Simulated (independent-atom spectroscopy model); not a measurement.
# Bi₂Pt: electron backscattering and penetration

Material: Bi₂Pt, density 13.531 g/cm³ (from a cell in the Crystallography Open Database). Monte Carlo simulation with 6000 electron tracks, free-atom Dirac elastic cross sections and the Joy-Luo stopping power; no straggling, secondaries or channelling.

Beam tilt 0° from the normal.

```tsv
beam (keV)	backscatter coefficient	mean exit energy / beam energy	depth holding 99 % of tracks (nm)	median deposition depth (nm)	radius holding 90 % of exits (nm)
5	0.46	0.75	100	28	46
7	0.46	0.76	160	45	75
10	0.48	0.77	270	74	120
```

Run: 0.65 s of CPU time on 1 thread of Intel(R) Xeon(R) Processor @ 2.60GHz (shared host), peak memory 0.87 GiB.
